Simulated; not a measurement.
## TaRu: the effect of target pressure

The system is TaRu.

```
Ta Ru
1.0
     1.65412   -2.34161    0.00000
     1.65412    2.34161    0.00000
     0.00000    0.00000    4.16242
Ta Ru
1 1
Direct
  0.50000 0.50000 0.50000
  0.00000 0.00000 0.00000
```

The cell comes from a database or a generator and needn't be the stable form of this composition.

Alike in all runs:

* Program: an electronic-structure code
* Task: relaxation of cell and atoms
* Functional: PBEsol
* Potentials or basis: all-electron LAPW, scalar-relativistic
* Basis error allowed: 0.001 eV/atom
* k mesh: 10 × 10 × 7
* Occupations: fermi-dirac, width 0.05 eV
* Spin: no spin polarisation

Each run relaxes the cell or the atoms first.

**Question.** One run gave: relaxed volume 14.97 Å³/atom. Which target pressure did it use?
A. 30 GPa
B. 5 GPa
C. 0 GPa
D. 20 GPa
E. 10 GPa

**Answer.** E.

```tsv
target pressure	relaxed volume (Å³/atom)
0 GPa	15.50
5 GPa	15.24
10 GPa	14.97
20 GPa	14.50
30 GPa	14.10
```

Timing: 5 timed runs behind this (PBEsol cell relaxation; inputs of 2 atoms) took 5.5 to 14 min of wall time each (median 6.5 min), on one thread of Arm Neoverse V1. The hosts were shared with other jobs. The program was a development build.
